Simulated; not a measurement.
Runs of the program on Sn. Symmetry: Fd-3m, No. 227, cubic system. The conventional cell has a = 6.467 Å, b = 6.467 Å, c = 6.467 Å, α = 90.00°, β = 90.00°, γ = 90.00°. Sn (site symmetry -43m) has 4 Sn at 2.80 Å as nearest neighbours. This isn't the form of Sn at room conditions, which is tetragonal (white tin).

```tsv
task	level	potentials or basis	spin	fixed moment (μB)	cell	k mesh	cutoff (eV)	smearing	sphere radius (all atoms)	scf mixing preconditioner	basis error allowed	other keys	gap on the mesh (eV)	pressure (GPa)	moment (μB)	relaxed volume (Å³/atom)	largest force (eV/Å)
elastic constants	PBEsol+D3(BJ)	all-electron PAW datasets made for the crystal	collinear, antiferromagnetic start	-	as given	9 × 9 × 9	260	cold 0.1 eV	-	-	-	-	none	0.0	0.00	-	-
band structure	revPBE-LDA	all-electron LAPW, non-relativistic	off	-	atoms moved at random	7 × 7 × 7	278	tetrahedron	1.314 Å	-	0.002 eV/atom	hamiltonian.pseudopotentials.lapw.muffin_tin_radii = 1.314	-	10.5	-	-	1.66
elastic constants	PBEsol+D3(BJ)	all-electron LAPW, scalar-relativistic	collinear, antiferromagnetic start	-	as given	5 × 5 × 5	298	methfessel-paxton 0.1 eV	-	ldos	0.0005 eV/atom	scf.mixing.preconditioner = ldos	none	0.3	0.00	-	-
single point	r2SCAN+D3(BJ)	all-electron LAPW, scalar-relativistic	collinear, ferrimagnetic start	-	cell squeezed	7 × 7 × 7	379	gaussian 0.1 eV	1.226 Å	-	0.0005 eV/atom	hamiltonian.pseudopotentials.lapw.muffin_tin_radii = 1.226	(b)	6.7	0.00	-	-
band structure	PBEsol	all-electron LAPW, inner shells corrected to Dirac's equation	collinear, antiferromagnetic start	-	as given	7 × 7 × 7	257	methfessel-paxton 0.025 eV	-	-	0.001 eV/atom	-	-	(c)	0.00	-	-
band structure	PBEsol+D3(BJ)	all-electron PAW datasets made for the crystal	collinear, random start, total moment locked	0.0	atoms moved at random, drawn with an rms of 0.15 Å	7 × 7 × 7	260	tetrahedron	-	-	-	-	-	-	-	-	1.04
electric field gradients	RPBE+D4	all-electron PAW datasets made for the crystal	collinear, program default start	1.0	as given	7 × 7 × 7	240	gaussian 0.05 eV	-	-	-	-	-	(a)	-	-	-
relaxation of cell and atoms	PBEsol+D3(BJ)	all-electron LAPW, relativistic spinors	SOC, no magnetisation	-	relaxed	5 × 5 × 5	-	cold 0.025 eV	-	-	0.001 eV/atom	-	-	0.0	-	33.93	-
projected density of states	RPBE	all-electron LAPW, scalar-relativistic	non-collinear, ferromagnetic start	-	as given	5 × 5 × 5	276	fermi-dirac 0.025 eV	-	-	0.0005 eV/atom	-	-	5.4	0.00	-	-
relaxation of cell and atoms	rPW86-PBE+rVV10	all-electron PAW datasets made for the crystal	off	-	relaxed	7 × 7 × 7	-	fermi-dirac 0.1 eV	-	-	-	-	-	0.0	-	37.41	-
```

**Question.** Estimate the missing entries.

**Answer.** (a) 4.4; (b) 0.36; (c) 1.6.

Caveats: spin-orbit coupling is left out, which moves the levels of the heavy elements (some runs); the starting moments weren't kept (some runs); the program listed the state as in doubt (some runs); elastic constants of metals need much finer meshes, so these are rough (some runs); pairwise dispersion overbinds metals, which lowers pressure and volume (some runs); with tetrahedron occupations forces and stress needn't match the slope of the energy (some runs); the k mesh is thin for a metal, which can move the energy by tens of meV per atom (some runs).

A k mesh can miss the band edges, and rows without SOC leave out spin-orbit coupling on Sn.

A gap of «none» marks a metal or a gap under the smearing width.

The runs don't all hold the same shells in valence.

Runs at the PBE level aren't shown here.

Timing: 10 timed runs behind this (inputs of 2 atoms) took 7.6 s to 3.3 min of wall time each (median 46 s), on one thread of various AMD EPYC, Arm Neoverse and Intel Xeon processors. Among them: r2SCAN+D3(BJ) single point, 42 s; PBEsol+D3(BJ) cell relaxation with spin-orbit coupling, 45 s; PBEsol band structure, 47 s; revPBE-LDA band structure, 50 s; PBEsol+D3(BJ) band structure, 60 s; PBEsol+D3(BJ) elastic-constant run (2 runs), 40 s to 2.3 min each. Launch command: `dft run input.yaml --threads 1 --pin off --max-ram 2560MiB --backend cpu --events-out ev --progress --plain --runs-dir out`. This isn't a like-for-like benchmark. The hosts were shared, so the times are rough. The program was a development build.
